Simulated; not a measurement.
## Field gradients of Li3In2P3O12 from run to run

Cell of run 1: a computed structure from the Materials Project (it need not be an observed phase), atoms as given.

Space group R-3:H (No. 148); a = 8.5104, c = 23.2300 Å, γ = 120.00°.

```
site  Wyckoff  site symmetry       x       y       z
  Li      18f              1  0.3521  0.3078  0.3802
 In7       6c             3.  0.0000  0.0000  0.6543
 In9       6c             3.  0.0000  0.0000  0.1460
   P      18f              1  0.9644  0.6302  0.5844
 O17      18f              1  0.8278  0.2676  0.4212
 O21      18f              1  0.3391  0.8732  0.4699
 O27      18f              1  0.9017  0.7444  0.3014
 O33      18f              1  0.1381  0.8976  0.3964
```

One atom of each set is listed; the run and its k-mesh use a cell of 40 atoms with edges of 9.17, 9.17, 9.17 Å.

All runs are DFT with the program (plane waves and PAW, scalar-relativistic unless spin–orbit coupling is named, Γ-centred meshes, Fermi–Dirac smearing where given) in this cell.

Run 1: PBE, atoms as given; 420 eV, 3×3×3 k-points, smearing 0.02 eV.
Run 2: r2SCAN, atoms as given; 500 eV, 3×3×3 k-points, smearing 0.02 eV.
Run 3: PBE, atoms as given; 350 eV, 3×3×3 k-points, smearing 0.02 eV; this cutoff lies below the one recommended for these PAW files.

(1) What does each run give, and what moves the gradients most?

Results:

(1) 

```tsv
run	P V_zz (η)	O17 V_zz (η)	O27 V_zz (η)	O33 V_zz (η)
1	1.99 (0.91)	9.15 (0.62)	8.63 (0.44)	9.89 (0.45)
2	2.18 (0.91)	9.24 (0.61)	8.72 (0.42)	9.94 (0.43)
3	1.99 (0.91)	9.02 (0.63)	8.49 (0.44)	9.75 (0.45)
```

V_zz in 10²¹ V/m²; 4 of the 8 sets of like atoms are followed. Against run 1, the gradient tensors on these sites move by at most 0.25 in run 2 (O27), 0.14 in run 3 (O33). Taken one at a time, the functional (r2SCAN with its higher cutoff) moves the tensors on these sites by up to 0.25 (largest principal value of the change, on O27), the cutoff by 0.14 (O33).

Without spin–orbit coupling (the program notes it for In) the gradients can shift by some per cent, and by up to a factor of two, as the program warns. In runs 1, 2, 3 the atoms aren't at the calculated equilibrium (largest force 0.79, 0.32, 0.78 eV/Å). The cell isn't the equilibrium one in runs 1, 3 (calculated pressure 7, 7 GPa), and the entry's cell may itself be off.

Run times: 3 timed runs behind this (inputs of 40 atoms) took 51 s to 2.3 min of wall time each, on one thread of Arm Neoverse V2. Launch command: `dft run input.yaml --threads 1 --pin off --max-ram 2560MiB --backend cpu --events-out ev --progress --plain --runs-dir out`. The hosts were shared, and the program was a development build.
